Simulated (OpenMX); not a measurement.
# Pb (Fd-3m) in OpenMX: reference runs, part 2 of 2

OpenMX 3.8.5. Earlier steps stand in the parts before.

**7. Single point, PBE, 42.30 Å³/atom (volume scaled by 1.04)**

The input, Pb.dat:

```
System.CurrrentDirectory             ./
System.Name                          Pb
DATA.PATH                            ./DFT_DATA13
level.of.stdout                      1
level.of.fileout                     0
Species.Number                       1
<Definition.of.Atomic.Species
  Pb  Pb8.0-s3p2d2f1         Pb_PBE13
Definition.of.Atomic.Species>

Atoms.Number                         2
Atoms.SpeciesAndCoordinates.Unit     FRAC
<Atoms.SpeciesAndCoordinates
    1  Pb    0.2500000000    0.2500000000    0.2500000000   7.000  7.000
    2  Pb    0.0000000000    0.0000000000    0.0000000000   7.000  7.000
Atoms.SpeciesAndCoordinates>

Atoms.UnitVectors.Unit               Ang
<Atoms.UnitVectors
     0.0000000000    3.4842552460    3.4842552460
     3.4842552460    0.0000000000    3.4842552460
     3.4842552460    3.4842552460    0.0000000000
Atoms.UnitVectors>

scf.XcType                           GGA-PBE
scf.SpinPolarization                 off
scf.ElectronicTemperature            580.226
scf.maxIter                          100
scf.EigenvalueSolver                 band
scf.Kgrid                            7 7 7
scf.Mixing.Type                      rmm-diisk
scf.Init.Mixing.Weight               0.05
scf.Min.Mixing.Weight                0.001
scf.Max.Mixing.Weight                0.3
scf.Mixing.History                   25
scf.Mixing.StartPulay                8
scf.criterion                        1.0e-8
MD.Type                              nomd
scf.Ngrid                            54 54 54
scf.energycutoff                     500.0
```

Potentials or basis: OpenMX 2013 PBE set, Pb8.0-s3p2d2f1, fixed grid of 54 × 54 × 54 points.

Command:

```
$ openmx Pb.dat -nt 1 > Pb.std
```

Pb.out:

```text
Required cutoff energy (Ryd) for 3D-grids = 497.8872
      Used cutoff energy (Ryd) for 3D-grids = 497.8872, 497.8872, 497.8872
  Num. of grids of a-, b-, and c-axes = 54, 54, 54

  Num.Grid1.    54
  Num.Grid2.    54
  Num.Grid3.    54

  Cell_Volume =    570.895199011298 (Bohr^3)
  GridVol     =      0.003625560122 (Bohr^3)
  Cell vectors (bohr) of the grid cell (gtv)
    gtv_a =  0.000000000000,  0.121931253504,  0.121931253504
    gtv_b =  0.121931253504,  0.000000000000,  0.121931253504
    gtv_c =  0.121931253504,  0.121931253504,  0.000000000000
    |gtv_a| =  0.172436832382
    |gtv_b| =  0.172436832382
    |gtv_c| =  0.172436832382

***********************************************************

[... 235 lines left out ...]
  d3z^2-r^2   1    0.002644437  0.002644437   0.005288873   0.000000000
  dx^2-y^2    1    0.002644410  0.002644410   0.005288820   0.000000000
  dxy         1    0.010832363  0.010832363   0.021664727   0.000000000
  dxz         1    0.010832381  0.010832381   0.021664762   0.000000000
  dyz         1    0.010832358  0.010832358   0.021664717   0.000000000
   sum over m      0.037785949  0.037785949   0.075571898   0.000000000
   sum over m+mul  5.027550295  5.027550295  10.055100589   0.000000000
  f5z^2-3r^2  0    0.000242214  0.000242214   0.000484428   0.000000000
  f5xz^2-xr^2 0   -0.000716050 -0.000716050  -0.001432101   0.000000000
  f5yz^2-yr^2 0   -0.000716051 -0.000716051  -0.001432103   0.000000000
  fzx^2-zy^2  0   -0.001291011 -0.001291011  -0.002582023   0.000000000
  fxyz        0    0.000598646  0.000598646   0.001197292   0.000000000
  fx^3-3*xy^2 0   -0.000332746 -0.000332746  -0.000665492   0.000000000
  f3yx^2-y^3  0   -0.000332745 -0.000332745  -0.000665490   0.000000000
   sum over m     -0.002547744 -0.002547744  -0.005095489   0.000000000
   sum over m+mul -0.002547744 -0.002547744  -0.005095489   0.000000000

***********************************************************
       xyz-coordinates (Ang) and forces (Hartree/Bohr)
***********************************************************

<coordinates.forces
  2
    1    Pb     1.74213   1.74213   1.74213   0.000193988861  0.000193974049  0.000193974035
    2    Pb     0.00000   0.00000   0.00000  -0.000194052302 -0.000194037524 -0.000194037494
coordinates.forces>

***********************************************************
       Fractional coordinates of the final structure
***********************************************************

     1     Pb     0.25000000000000   0.25000000000000   0.25000000000000
     2     Pb     0.00000000000000   0.00000000000000   0.00000000000000
```

Pb.std:

```text
*******************************************************
 Welcome to OpenMX   Ver. 3.8.5
 Copyright (C), 2002-2014, T. Ozaki
 OpenMX comes with ABSOLUTELY NO WARRANTY.
 This is free software, and you are welcome to
 redistribute it under the constitution of the GNU-GPL.
*******************************************************
[... 197 lines left out ...]
  Uzs   =       0.000000000000
  Uzo   =       0.000000000000
  Uef   =       0.000000000000
  UvdW  =       0.000000000000
  Utot  =    -129.671272610225

*******************************************************
             MD or geometry opt. at MD = 1
*******************************************************

outputting data on grids to files...

The calculation was normally finished.
```

What came out:

```yaml
Free_energy: -3528.5409 eV
Band_gap_on_the_k_mesh: none (metal or under the smearing width)
```

Caveat: the basis has few d functions beyond the semicore shells, which can make volumes several per cent too large; the basis of atomic orbitals isn't converged, which shifts pressures, moduli and gaps.

**8. Single point, PBE, 38.23 Å³/atom (volume scaled by 0.94)**

Pb.dat: that of step 7 with these lines changed.

```diff
@@ -19,5 +19,5 @@
 <Atoms.UnitVectors
-     0.0000000000    3.4842552460    3.4842552460
-     3.4842552460    0.0000000000    3.4842552460
-     3.4842552460    3.4842552460    0.0000000000
+     0.0000000000    3.3687966822    3.3687966822
+     3.3687966822    0.0000000000    3.3687966822
+     3.3687966822    3.3687966822    0.0000000000
 Atoms.UnitVectors>
```

Command:

```
$ openmx Pb.dat -nt 1 > Pb.std
```

It converged, with:

```yaml
Free_energy: -3528.3635 eV
Band_gap_on_the_k_mesh: none (metal or under the smearing width)
```

Caveat: the basis has few d functions beyond the semicore shells, which can make volumes several per cent too large; the basis of atomic orbitals isn't converged, which shifts pressures, moduli and gaps.

**9. Single point, PBE, 43.11 Å³/atom (volume scaled by 1.06)**

Pb.dat: that of step 8 with these lines changed.

```diff
@@ -19,5 +19,5 @@
 <Atoms.UnitVectors
-     0.0000000000    3.3687966822    3.3687966822
-     3.3687966822    0.0000000000    3.3687966822
-     3.3687966822    3.3687966822    0.0000000000
+     0.0000000000    3.5064485529    3.5064485529
+     3.5064485529    0.0000000000    3.5064485529
+     3.5064485529    3.5064485529    0.0000000000
 Atoms.UnitVectors>
```

Potentials or basis: OpenMX 2013 PBE set, Pb8.0-s3p2d2f1, fixed grid of 54 × 54 × 54 points.

Command:

```
$ openmx Pb.dat -nt 1 > Pb.std
```

It converged, with:

```yaml
Free_energy: -3528.5550 eV
Band_gap_on_the_k_mesh: none (metal or under the smearing width)
```

Caveat: the basis has few d functions beyond the semicore shells, which can make volumes several per cent too large; the basis of atomic orbitals isn't converged, which shifts pressures, moduli and gaps.

**10. Equation of state, PBE**

Potentials or basis: OpenMX 2013 PBE set, Pb8.0-s3p2d2f1, fixed grid of 54 × 54 × 54 points.

No new run: the results of the series are fitted here.

What came out:

```
Equilibrium volume : 44.96 Å³/atom (rough: see the caveat)
Bulk modulus       : 24 GPa (rough)
```

Energy against volume, from the lowest point:
```
volume (Å³/atom)  energy (meV/atom)
          38.232              95.75
          39.045              69.57
          39.859              48.11
          40.672              30.80
          41.486              17.19
          42.299               7.08
          43.112               0.00
```

Caveat: the basis has few d functions beyond the semicore shells, which can make volumes several per cent too large; the minimum lies near or beyond the end of the volumes run; volumes in these bases differ from converged ones by about 1 %, for some elements by several; the basis of atomic orbitals isn't converged, which shifts pressures, moduli and gaps. The run has no spin-orbit coupling, so splittings on Pb are missing.

**11. The runs side by side**

| task | potentials or basis | cell | max SCF cycles | grid points, held for all volumes | gap on the mesh (eV) | pressure (GPa) |
| --- | --- | --- | --- | --- | --- | --- |
| single point | OpenMX 2013 PBE set, Pb8.0-s3p2d2f1, grid cutoff 500 Ry | as given | 100 | - | none | 3.0 |
| single point | OpenMX 2013 PBE set, Pb8.0-s3p2d2f1, grid cutoff 500 Ry | atoms moved at random, drawn with an rms of 0.05 Å | 100 | - | none | 3.2 |
| equation of state | OpenMX 2013 PBE set, Pb8.0-s3p2d2f1, fixed grid of 54 × 54 × 54 points | as given | - | 54 × 54 × 54 | - | - |

Alike in all rows: level PBE; no spin polarisation; k mesh 7 × 7 × 7; smearing fermi-dirac 0.05 eV.

Caveats: the basis has few d functions beyond the semicore shells, which can make volumes several per cent too large; the basis of atomic orbitals isn't converged, which shifts pressures, moduli and gaps; the minimum lies near or beyond the end of the volumes run (some runs); volumes in these bases differ from converged ones by about 1 %, for some elements by several (some runs).

Total energies depend on the potentials used, so only differences within one code and one set of settings carry meaning.
